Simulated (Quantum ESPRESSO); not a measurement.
InHg:

```
CELL_PARAMETERS angstrom
1.79600 1.03692 4.35733
-1.79600 1.03692 4.35733
0.00000 -2.07384 4.35733
ATOMIC_POSITIONS crystal
Hg 0.00000 0.00000 0.00000
In 0.50000 0.50000 0.50000
```

```yaml
Program: Quantum ESPRESSO 7.5
Task: single point
Functional: PBE
Potentials_or_basis: SSSP 1.3 efficiency PBE
Cutoff: 816 eV
Density_cutoff: 5987 eV
k_mesh: 9 × 9 × 9
Occupations: fermi-dirac, width 0.05 eV
Spin: no spin polarisation
```

On this cell: pressure 4.3 GPa; largest force under 0.003 eV/Å; band gap on the k mesh none (metal or under the smearing width).

The same run follows on a disturbed copy (atoms moved at random, drawn with an rms of 0.05 Å):

```
Hg In
1.0
     1.79600    1.03692    4.35733
    -1.79600    1.03692    4.35733
     0.00000   -2.07384    4.35733
Hg In
1 1
Direct
  0.01401 0.99673 0.98986
  0.50145 0.49550 0.49316
```

What changes?

The energy (extrapolated to zero smearing) moves by +2.9 meV/atom; pressure 4.3 GPa; largest force 0.239 eV/Å; band gap on the k mesh none (metal or under the smearing width).

Forces in eV/Å, atoms in the order of the input:
```
Hg  -0.025 -0.027 -0.236
In   0.025  0.027  0.236
```

Stress tensor (GPa, compression positive):
```
 3.69 -0.03  0.02
-0.03  3.75  0.04
 0.02  0.04  5.52
```

Timing: of two timed runs behind this (PBE single point; inputs of 2 atoms), the shorter took 69 s of wall time and the longer 4.5 min, on 2 MPI ranks of Arm Neoverse V2. Launch command: `OMP_NUM_THREADS=1 mpirun -n 2 pw.x -nk 2 -in pw.in > pw.out`. The hosts were shared with other jobs.
